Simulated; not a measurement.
# Two inputs for Na2MoO4

Cell: an entry of the Crystallography Open Database (COD).

```cif
data_Na2MoO4
_symmetry_space_group_name_H-M 'Fd-3m:1'
_symmetry_Int_Tables_number 227
_cell_length_a 9.1089
_cell_length_b 9.1089
_cell_length_c 9.1089
_cell_angle_alpha 90.000
_cell_angle_beta 90.000
_cell_angle_gamma 90.000
loop_
_atom_site_label
_atom_site_type_symbol
_atom_site_symmetry_multiplicity
_atom_site_Wyckoff_symbol
_atom_site_fract_x
_atom_site_fract_y
_atom_site_fract_z
Na Na 16 c 0.6250 0.6250 0.1250
Mo Mo 8 b 0.0000 0.0000 0.5000
O O 32 e 0.8877 0.8877 0.3877
```

One atom of each set is listed; the run and its k-mesh use a cell of 14 atoms with edges of 6.44, 6.44, 6.44 Å.

Reference run. All values are calculated (DFT, PBE, plane waves and PAW, scalar-relativistic, 420 eV cutoff, Γ-centred 4×4×4 k-points, Fermi–Dirac smearing 0.02 eV), not measured.

(1) The input is changed as follows: `hamiltonian.hubbard`: not typed → {sites: [{species: Mo, l: d, u_eff: 4.0}], double_counting: amf}; `scf.initial_density.chi_scale`: not typed → 0.0. What happens to V_zz (10²¹ V/m²) and η?

Answers

(1) 

```
site  V_zz reference  η reference  V_zz changed  η changed
  Na            1.02         0.00          1.01       0.00
   O            2.32         0.00          2.28       0.00
```

The largest change of V_zz is on O, from 2.32 to 2.28. In per cent, |V_zz| changes by 0 on Na, -2 on O (all sites that start above 0.5). Sites without a gradient aren't listed. SCF iterations: 6 and 11.

On the reference run: The largest force is 0.5 eV/Å, so the atoms aren't at the calculated equilibrium and relaxing them would move these values. Without spin–orbit coupling (the program notes it for Mo) the gradients can shift by some per cent, and by up to a factor of two, as the program warns.

Cost: of two timed runs behind this (inputs of 14 atoms), the shorter took 7.9 s of wall time and the longer 12 s, on one thread of Intel Xeon Platinum 8375C (Ice Lake). Launch command: `dft run input.yaml --threads 1 --pin off --max-ram 2560MiB --backend cpu --events-out ev --progress --plain --runs-dir out`. The hosts were shared with other jobs. The program was a development build.
